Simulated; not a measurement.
# Energy ranking of Be5Au structures

All numbers below come from an electronic-structure code, DFT PBE, scalar-relativistic, plane waves, PAW. All cells share a 420 eV cutoff and Γ-centred k meshes spaced at most 0.3 Å⁻¹ (0.19 for metals, 2π included).

All energies are static (0 K, no zero-point motion). Larger cells and other orderings weren't all tried, so the list isn't exhaustive. For metals, differences of a few meV/atom aren't resolved. Spin–orbit coupling is left out. No run is spin-polarised.

| # | started from | space group | atoms | V (Å³/atom) | ΔE (meV/atom) | gap on mesh (eV) |
| --- | --- | --- | --- | --- | --- | --- |
| 1 | database cell | F-43m (No. 216) | 6 | 9.5 | 0 | 0.00 |
| 2 | CaCu5 type | P6/mmm (No. 191) | 6 | 9.6 | 45 | 0.00 |

The lowest structure: Space group F-43m (No. 216), cubic, a = 6.113 Å. Around Be on Wyckoff site e (4 atoms of the primitive cell) lie 6 Be at 2.16–2.17 Å, 3 Be at 2.53 Å and 3 Au at 2.54 Å; around Be on Wyckoff site c (1 atom of the primitive cell) lie 12 Be at 2.53 Å and 4 Au at 2.65 Å; Au is coordinated by 16 Be at 2.54–2.65 Å. Its energy against the elements is -0.09 eV/atom. Formation energies are uncorrected and refer to the lowest elemental structures computed at the same level.

Space group F-43m (No. 216). a = 6.113 Å, b = 6.113 Å, c = 6.113 Å, α = 90.00°, β = 90.00°, γ = 90.00°
```
atom  site  symmetry       x       y       z
  Be   16e       .3m  0.1247  0.3753  0.8753
  Be    4c      -43m  0.2500  0.2500  0.2500
  Au    4a      -43m  0.0000  0.0000  0.0000
```

The second: Space group P6/mmm (No. 191), hexagonal, a = 4.276 Å, c = 3.656 Å. Be on Wyckoff site c (2 atoms of the primitive cell) is coordinated by 6 Be at 2.21 Å, 3 Be at 2.47 Å and 3 Au at 2.47 Å; Be on Wyckoff site g (3 atoms of the primitive cell) has 8 Be at 2.14–2.21 Å and 4 Au at 2.81 Å; Au has 6 Be at 2.47 Å and 12 Be at 2.81 Å.

Run times: 8 of the runs behind this took 4 to 40 s of wall time each (median 17 s), on one thread of various Arm Neoverse and Intel Xeon processors (where recorded). Launch command of the longest: `dft run input.yaml --threads 1 --pin off --max-ram 2560MiB --backend cpu --events-out ev --progress --plain --runs-dir out`. Some hosts were shared with other jobs. The program was a development build.
